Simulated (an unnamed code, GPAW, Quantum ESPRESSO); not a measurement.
# One calculation of In2Au, 4 ways

```
Au In
1.0
     0.00000    3.25100    3.25100
     3.25100    0.00000    3.25100
     3.25100    3.25100    0.00000
Au In
1 2
Cartesian
  0.0000 0.0000 0.0000
  4.8765 4.8765 4.8765
  1.6255 1.6255 1.6255
```

Alike in all runs: task band structure; functional PBEsol; k mesh 7 × 7 × 7; occupations fermi-dirac, width 0.05 eV; no spin polarisation; no spin-orbit coupling. Pressure is positive in compression and, in plane waves, holds the error of the finite cutoff, which the unnamed code's Pulay term estimates and takes out.

```csv
program and potentials,plane-wave cutoff (eV),notes,pressure (GPa)
"unnamed code, PAW datasets made for the crystal",260,-,1.50
"unnamed code, all-electron LAPW, scalar-relativistic",-,-,1.50
"GPAW, PAW data sets generated for this functional",600,this data set often lies off other programs,1.11
"Quantum ESPRESSO, GBRV 1.5 PBEsol",762,-,1.11
```

The pressure spans 1.11 (Quantum ESPRESSO, GBRV 1.5 PBEsol) to 1.50 GPa (unnamed code, all-electron LAPW, scalar-relativistic), with all-electron results at 1.50.

The functional is the same throughout but for its coding, so the spread measures potentials, basis and numerics; runs on potential files found faulty are left out.

The unnamed code was a development build. Quantum ESPRESSO was version 7.5.
